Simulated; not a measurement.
Crystal: BaSi2.

```xyz
3
Lattice="4.0620 0.0000 0.0000 -2.0310 3.5178 0.0000 0.0000 0.0000 5.4091" Properties=species:S:1:pos:R:3 pbc="T T T"
Ba    0.0000    0.0000    0.0000
Si    0.0000    2.3452    2.3571
Si    2.0310    1.1726    3.0520
```

The cell is a database's computed one.

- Program: an electronic-structure code
- Task: relaxation of cell and atoms
- Functional: PBE
- Dispersion: D3(BJ)
- Potentials or basis: built-in PAW
- Cutoff: 420 eV (not typed: the program's choice for these potentials)
- k mesh: 8 × 8 × 5
- Occupations: fermi-dirac, width 0.05 eV
- Spin: no spin polarisation

At the start: volume 25.76 Å³/atom.

Problem. Where does the relaxation end?

Solution. It ends after 7 steps and the volume is 24.62 Å³/atom (-4.5 %); space group P-3m1 (No. 164, to 0.05 Å).

The path:
```tsv
step	energy change (eV)	largest force (eV/Å)	volume (Å³)
1	0.0000	0.0899	77.29
2	-0.0240	0.1604	73.69
3	-0.0269	0.0609	74.17
4	-0.0276	0.0072	73.86
5	-0.0277	0.0069	73.90
6	-0.0277	0.0000	73.85
7	-0.0276	0.0000	73.85
```

Final structure:
```
Ba Si
1.0
     4.02169    0.00000    0.00000
    -2.01084    3.48288    0.00000
     0.00000    0.00000    5.27253
Ba Si
1 2
Direct
  0.00000 0.00000 0.00000
  0.33333 0.66667 0.43487
  0.66667 0.33333 0.56513
```

Caveat: the plane-wave basis is chosen anew once the cell has moved, so the energies of steps on either side of that aren't comparable; pairwise dispersion overbinds metals, which lowers pressure and volume.

Time and hardware: the PBE+D3(BJ) cell relaxation behind this (3 atoms in its input) took 6.2 s of wall time on 2 threads of Intel Xeon Platinum 8488C (Sapphire Rapids), with a peak memory of 0.46 GiB. Command: `dft run input.yaml --threads 2 --pin off --max-ram 5632MiB --backend cpu --events-out ev --progress --plain --runs-dir out`. The host was shared with other jobs. The program was a development build.
